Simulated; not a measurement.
The following input was run with an electronic-structure code.

```yaml
crystal:
  lattice:
    - [0.0, 2.384334, 2.384334]
    - [2.384334, 0.0, 2.384334]
    - [2.384334, 2.384334, 0.0]
  atoms:
    - { symbol: Zr, position: [0.0, 0.0, 0.0] }
    - { symbol: B, position: [0.5, 0.5, 0.5] }
basis:
  ecutwfc: 420
kpoints:
  mp_grid: { grid: [16, 16, 16] }
hamiltonian:
  xc: lda
scf:
  occupations: { method: gaussian, width: 0.1 }
output:
  forces: true
  stress: true
  eigenvalues: true
```

Command:
```bash
dft run input.yaml --threads 1 --pin off --max-ram 1331MiB --backend cpu --events-out ev --progress --plain --runs-dir out
```

The calculation used DFT LDA, scalar-relativistic, plane waves, PAW.

Abridged output:

```
Pseudopotentials: kind: paw
Pseudopotential: Zr, paw, valence charge 12, recommended cutoff 420 eV (normal)
Pseudopotential: B, paw, valence charge 3, recommended cutoff 420 eV (normal)
Functional definition: SPW92
Crystal: 2 atoms, lattice volume = 27.110 Å³
Basis set: ecut = 420 eV, 531 PW (Γ)
Bands: 12, of which v1, the nominal top of the filled ones, is band 8 counted from 1 (7 counted from 0)
Symmetry: 48 space group operations
Space group: Fm-3m (ITA 225), of the structure as read, at distance tolerance 3.0e-5 Å
k-points: 145 of 4096
Initial density: superposition of atomic densities (neutral atoms: chi_scale 0, normalization atom), corrected by the library's trained network
Initial wavefunctions: pseudopotential atomic-orbital guess
Functional: x = slater, c = lda
SCF iter   1: F=—  HF=-4227.982265 eV  |F-HF|=—  |Δ(HF+E_count)|=         —  Δρ=5.04e-3  dr2=2.68e-3  ethr=1.77e-3  ⟨swp⟩=5.0  Hψ=8714  notcnv=0
SCF iter   2: F=—  HF=-4227.981775 eV  |F-HF|=—  |Δ(HF+E_count)|=   4.90e-4  Δρ=2.96e-3  dr2=9.52e-4  ethr=1.79e-5  ⟨swp⟩=1.8  Hψ=3270  notcnv=0
SCF iter   3: F=—  HF=-4227.981591 eV  |F-HF|=—  |Δ(HF+E_count)|=   1.83e-4  Δρ=4.16e-4  dr2=2.90e-5  ethr=6.34e-6  ⟨swp⟩=2.0  Hψ=2481  notcnv=0
SCF iter   4: F=—  HF=-4227.981581 eV  |F-HF|=—  |Δ(HF+E_count)|=   1.02e-5  Δρ=1.43e-4  dr2=2.59e-6  ethr=1.94e-7  ⟨swp⟩=2.5  Hψ=2807  notcnv=0
SCF iter   5: F=—  HF=-4227.981581 eV  |F-HF|=—  |Δ(HF+E_count)|=   3.80e-7  Δρ=4.43e-5  dr2=7.87e-7  ethr=1.73e-8  ⟨swp⟩=3.0  Hψ=2805  notcnv=0
SCF iter   6: F=-4227.981581 eV  HF=-4227.981581 eV  |F-HF|=4.79e-8  |Δ(HF+E_count)|=   2.21e-7  Δρ=1.70e-5  dr2=5.96e-8  ethr=6.67e-10  ⟨swp⟩=3.7  Hψ=6696  notcnv=0
SCF 1 converged in 6 iterations: F = -4227.981581 eV  dr2 = 5.96e-8
SCF converged after 6 iterations
Free energy (F): -4227.981581 eV
Harris-Foulkes:  -4227.981581 eV  (|F-HF|=4.79e-8)
Internal energy: -4227.975894 eV  (E = F + TS)
E sigma→0 (E₀):  -4227.978737 eV
Entropy (-TS):   -0.005687 eV (-2.843 meV/atom)
Fermi energy:    13.131168 eV
--- Per-component energies (eV) ---
  E_band       = -64.797599
  E_kinetic    = 384.016726
  E_local      = -603.673180  (includes V_loc(G=0)·N_el)
  E_nonlocal   = 96.862854
  E_hartree    = 187.575351
  E_xc         = -193.875614
  E_vxc        = -230.501719  (∫ρ·V_xc dr)
  E_paw        = -2921.723472  (= ΣΔE_a)
  E_vpaw       = -86.647027  (= ΣTr[D̂ρ^β])
  E_aug_tail   = 0.000019  (compensation charges beyond the density's cutoff)
  E_ewald      = -1177.574814
  E_core_change = 0.416235  (= ΣΔE_core)
  E_smearing   = -0.005687  (= −TS)
--- Forces (eV/Å), atoms counted from 1 ---
  atom   1  Zr     0.00000000     0.00000000     0.00000000
  atom   2  B      0.00000000     0.00000000     0.00000000
--- Stress (GPa, compression-positive) ---
        7.415749       0.000000       0.000000
        0.000000       7.415749       0.000000
        0.000000       0.000000       7.415749
  P = ⅓ Tr σ = 7.4157 GPa (74.157 kbar)
--- Band table (eV; the first three rows and the last of 145) ---
  k-point 0: bands = ["-33.8484", "-11.6890", "-11.6890", "-11.6890", "5.0167", "14.9236", "14.9236", "14.9236", "16.5480", "16.5480", "16.7478", "16.7478"]
  k-point 1: bands = ["-33.8451", "-11.7191", "-11.6919", "-11.6919", "5.1145", "14.6081", "14.8801", "14.8801", "15.7580", "15.7580", "16.9074", "17.7732"]
  k-point 2: bands = ["-33.8358", "-11.8037", "-11.7002", "-11.7002", "5.3996", "13.9119", "14.3899", "14.3899", "15.5853", "15.5853", "17.1871", "19.0039"]
  k-point 144: bands = ["-33.7324", "-12.1554", "-12.1554", "-11.9557", "7.8211", "12.1151", "12.1151", "12.1932", "17.9248", "17.9248", "19.4246", "20.6896"]
```

The calculation finished and met its thresholds.

Run time: the LDA single point behind this (2 atoms in its input) needed 8.6 s on one thread (processor not recorded). The program was a development build.
